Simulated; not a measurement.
# Si under changes of volume

One of the cells (14.958 Å³/atom); the others are scaled copies at fixed shape and fractional positions:

```
Si
1.0
     0.00000    2.65990    4.64324
     2.42227    0.00000    4.64324
     2.42227    2.65990    0.00000
Si
4
Direct
  0.22023 0.22023 0.77977
  0.77977 0.77977 0.22023
  0.27261 0.72739 0.27261
  0.72739 0.27261 0.72739
```

This isn't the form of Si at room conditions, which is diamond.

- Program: an electronic-structure code
- Functional: PBE
- Potentials or basis: built-in PAW
- Cutoff: 420 eV (not typed: the program's choice for these potentials)
- k mesh: 8 × 8 × 8
- Occupations: fermi-dirac, width 0.05 eV
- Spin: no spin polarisation

| volume (Å³/atom) | energy over the lowest point (meV/atom) | pressure (GPa) | largest force (eV/Å) |
| --- | --- | --- | --- |
| 14.061 | ? | ? | ? |
| 14.360 | 26.67 | 8.8 | 0.212 |
| 14.659 | 12.93 | 5.9 | 0.162 |
| 14.958 | 4.25 | 3.4 | 0.117 |
| 15.257 | 0.10 | 1.1 | 0.077 |
| 15.557 | 0.00 | -1.0 | 0.040 |
| 15.856 | 3.54 | -2.8 | 0.006 |

**Question.** What does the run at 14.061 Å³/atom give?

**Answer.** Energy over the lowest point 46.02 meV/atom; pressure 12.0 GPa; largest force 0.267 eV/Å.

Worked out: A Birch-Murnaghan fit of order 3 (a polynomial in V^(-2/3)) to the other rows has its minimum at 15.41 Å³/atom with B0 = V·E''(V) = 106 GPa and B' = 4.7 at fixed shape and positions, which overstates the stiffness. It gives 46.07 meV/atom at 14.061 Å³/atom, against the run's 46.02, and -dE/dV = 12.0 GPa, against 12.0.

Energies are extrapolated to zero smearing.

Timing: 7 timed runs behind this (PBE single point; inputs of 4 atoms) took 3.7 to 6.1 s of wall time each (median 4.5 s), on 2 threads of Intel Xeon at 2.5 GHz (Skylake/Cascade Lake). Launch command: `dft run input.yaml --threads 2 --pin off --max-ram 5120MiB --backend cpu --events-out ev --progress --plain --runs-dir out`. The hosts were shared, so the times are rough. The program was a development build.
